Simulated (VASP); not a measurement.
# TaN (P6_3/mmc) in VASP: a series of runs, part 2 of 3

VASP 6.6.1. The steps go on from the part before.

### Step 4. Single point, LDA+U, collinear spin, antiferromagnetic start

INCAR reads:

```
PREC     = Accurate       # precision mode
ENCUT    = 520            # plane-wave cutoff, eV
EDIFF    = 1E-6           # SCF threshold, eV
ISMEAR   = 0              # smearing method
SIGMA    = 0.05           # smearing width, eV
LREAL    = False          # projectors in reciprocal space
LASPH    = True           # aspherical terms in the spheres
NELM     = 100            # most SCF steps
ALGO     = Fast           # electronic algorithm
ISIF     = 2              # what is computed and relaxed
LWAVE    = False          # write WAVECAR
LCHARG   = False          # write CHGCAR
ISPIN    = 2              # spin polarisation
MAGMOM   = 0.5 -0.5 0 0   # initial moments
LORBIT   = 11             # projections on sites
LMAXMIX  = 4              # l up to which the mixer works
LDAU     = True           # DFT+U
LDAUTYPE = 2            
LDAUL    = 2 -1           # shell
LDAUU    = 2 0            # U, eV
LDAUJ    = 0 0          
LDAUPRINT= 1            
GGA      = CA             # functional
```

KPOINTS reads:

```
Automatic mesh
0
Gamma
  7 7 4
```

POSCAR reads:

```
TaN
1.0
    3.0480018400      0.0000000000      0.0000000000
   -1.5240009200      2.6396470300      0.0000000000
    0.0000000000      0.0000000000      4.9179997800
Ta N
2 2
Direct
    0.0000000000      0.0000000000      0.0000000000
    0.0000000000      0.0000000000      0.5000000000
    0.3333333333      0.6666666667      0.2500000000
    0.6666666667      0.3333333333      0.7500000000
```

Potentials or basis: VASP PAW LDA potentials, release 64 (Ta_pv, N).

The run is started by

```sh
$ cat potpaw_LDA.64/Ta_pv/POTCAR potpaw_LDA.64/N/POTCAR > POTCAR
$ mpirun -np 1 vasp_std > vasp.out
```

OUTCAR:

```text
PREC = Accurate
   ENCUT = 520
   EDIFF = 1E-6
   ISMEAR = 0
   LREAL = False
   LASPH = True
   NELM = 100
   ISIF = 2
   ISPIN = 2
   LORBIT = 11
   GGA = CA

 ion  position               nearest neighbor table
   1  0.000  0.000  0.000-   3 2.15   4 2.15   4 2.15   3 2.15   4 2.15   3 2.15   2 2.46   2 2.46

   2  0.000  0.000  0.500-   3 2.15   4 2.15   4 2.15   3 2.15   4 2.15   3 2.15   1 2.46   1 2.46

   3  0.333  0.667  0.250-   1 2.15   2 2.15   1 2.15   2 2.15   1 2.15   2 2.15
   4  0.667  0.333  0.750-   1 2.15   2 2.15   1 2.15   2 2.15   1 2.15   2 2.15

  LATTYP: Found a hexagonal cell.
 ALAT       =     3.0480018400
 C/A-ratio  =     1.6135160142

  Lattice vectors:

 A1 = (   3.0480018400,   0.0000000000,   0.0000000000)
 A2 = (  -1.5240009200,   2.6396470300,   0.0000000000)
 A3 = (   0.0000000000,   0.0000000000,   4.9179997800)

Analysis of symmetry for initial positions (statically):
=====================================================================
 Subroutine PRICEL returns:
 Original cell was already a primitive cell.

 Routine SETGRP: Setting up the symmetry group for a
 hexagonal supercell.

 Subroutine GETGRP returns: Found 24 space group operations
 (whereof 12 operations were pure point group operations)
 out of a pool of 24 trial point group operations.

The static configuration has the point symmetry D_3d.
 The point group associated with its full space group is D_6h.

Analysis of symmetry for dynamics (positions and initial velocities):
=====================================================================
 Subroutine PRICEL returns:
 Original cell was already a primitive cell.

 Routine SETGRP: Setting up the symmetry group for a
 hexagonal supercell.

 Subroutine GETGRP returns: Found 24 space group operations
 (whereof 12 operations were pure point group operations)
 out of a pool of 24 trial point group operations.

[... 239 lines left out ...]

  energy without entropy =      -42.38570166  energy(sigma->0) =      -42.38685835

 E-fermi :  10.0289     XC(G=0): -13.9784

 val. band max:       10.0283775031   @ k =   0.4286   0.1429   0.2500
 cond. band min:      10.0634728834   @ k =   0.0000   0.0000   0.5000
 fundamental gap:      0.0350953803
 Fermi energy:        10.0288783192

 spin component 1

 k-point     1 :       0.0000    0.0000    0.0000
  band No.  band energies     occupation
      1     -27.3588      1.00000
      2     -25.5138      1.00000
      3     -25.5138      1.00000
      4     -25.1336      1.00000
      5     -25.1336      1.00000
      6     -24.2955      1.00000
[... 528 lines left out ...]
      6     -25.7607      1.00000
[... 12 lines left out ...]
     19      12.8172      0.00000
     20      12.8172      0.00000
 Fermi energy:        10.0288783192

 spin component 2

 k-point     1 :       0.0000    0.0000    0.0000
  band No.  band energies     occupation
      1     -27.3588      1.00000
      2     -25.5138      1.00000
      3     -25.5138      1.00000
      4     -25.1336      1.00000
      5     -25.1336      1.00000
      6     -24.2955      1.00000
[... 541 lines left out ...]
     19      12.8172      0.00000
     20      12.8172      0.00000

------------------------ aborting loop because EDIFF is reached ----------------------------------------

  FORCE on cell =-STRESS in cart. coord.  units (eV):
  Direction    XX          YY          ZZ          XY          YZ          ZX
  --------------------------------------------------------------------------------------
  -------------------------------------------------------------------------------------
  Total        5.2975075      5.2975075     26.8962048      0.0000000     -0.0000000      0.0000000
  in kB      214.5026060    214.5026069   1089.0604784      0.0000000     -0.0000000      0.0000000
  external PRESSURE =     506.0218971 kB  Pullay stress =       0.0000000 kB

 VOLUME and BASIS-vectors are now :
 -----------------------------------------------------------------------------
  energy-cutoff  :      520.00
  volume of cell :       39.57
      direct lattice vectors                 reciprocal lattice vectors
     3.048001840  0.000000000  0.000000000     0.328083791  0.189419265  0.000000000
    -1.524000920  2.639647030  0.000000000     0.000000000  0.378838530  0.000000000
     0.000000000  0.000000000  4.917999780     0.000000000  0.000000000  0.203334698

 POSITION                                       TOTAL-FORCE (eV/Angst)
 -----------------------------------------------------------------------------------
      0.00000      0.00000      0.00000        -0.000000     -0.000000      0.000000
      0.00000      0.00000      2.45900        -0.000000     -0.000000      0.000000
     -0.00000      1.75976      1.22950        -0.000000      0.000000     -0.000000
      1.52400      0.87988      3.68850         0.000000     -0.000000      0.000000
 -----------------------------------------------------------------------------------
    total drift:                               -0.000000      0.000000      0.000000

  FREE ENERGIE OF THE ION-ELECTRON SYSTEM (eV)
  ---------------------------------------------------
  free  energy   TOTEN  =       -42.3880150416 eV

  energy  without entropy=      -42.3857016647  energy(sigma->0) =      -42.38685835

 total charge

# of ion       s       p       d       tot
------------------------------------------
    1        0.336   6.304   2.683   9.323
    2        0.336   6.304   2.683   9.323
    3        1.226   2.572   0.000   3.797
    4        1.226   2.572   0.000   3.797
--------------------------------------------------
tot          3.122  17.751   5.366  26.239

 magnetization (x)

# of ion       s       p       d       tot
------------------------------------------
    1        0.000   0.000   0.000   0.000
    2       -0.000  -0.000  -0.000  -0.000
    3        0.000   0.000   0.000   0.000
    4        0.000   0.000   0.000   0.000
--------------------------------------------------
tot          0.000   0.000   0.000   0.000
```

stdout:

```text
POSCAR found type information on POSCAR TaN
 POSCAR found :  2 types and       4 ions
 scaLAPACK will be used
 LDA part: xc-table for (Slater(with rela. corr.)+CA(PZ))
 , standard interpolation
 POSCAR, INCAR and KPOINTS ok, starting setup
 FFT: planning ... GRIDC
[... 17 lines left out ...]
|     is unoccupied at all k-points. It is always recommended to include      |
|     a few unoccupied bands to accelerate the convergence of                 |
|     molecular-dynamics runs (even for insulators or semiconductors),        |
|     since the presence of unoccupied bands improves wavefunction            |
|     prediction and helps to suppress 'band-crossings'.                      |
|                                                                             |
 -----------------------------------------------------------------------------
```

Run time: 23 s. Hardware: 1 thread of Intel Xeon Platinum 8488C (Sapphire Rapids), shared host; peak memory 0.16 GiB.

Results:

```
Free energy                                           : -42.3880 eV
Pressure                                              : 50.6 GPa
Band gap on the k mesh                                : none (metal or under the smearing width)
Net moment                                            : 0.00 μB per cell
Valence electrons inside the program's atomic spheres : Ta 9.32; N 3.80
```

Eigenvalues of the final occupation matrices:
```csv
site,spin,trace,eigenvalues
site 1 d,1,1.37,0.23 0.23 0.27 0.27 0.38
site 1 d,2,1.37,0.23 0.23 0.27 0.27 0.38
site 2 d,1,1.37,0.23 0.23 0.27 0.27 0.38
site 2 d,2,1.37,0.23 0.23 0.27 0.27 0.38
```

Caveat: the pressure on the cell as given is tens of GPa.

[end of part 2 of 3]
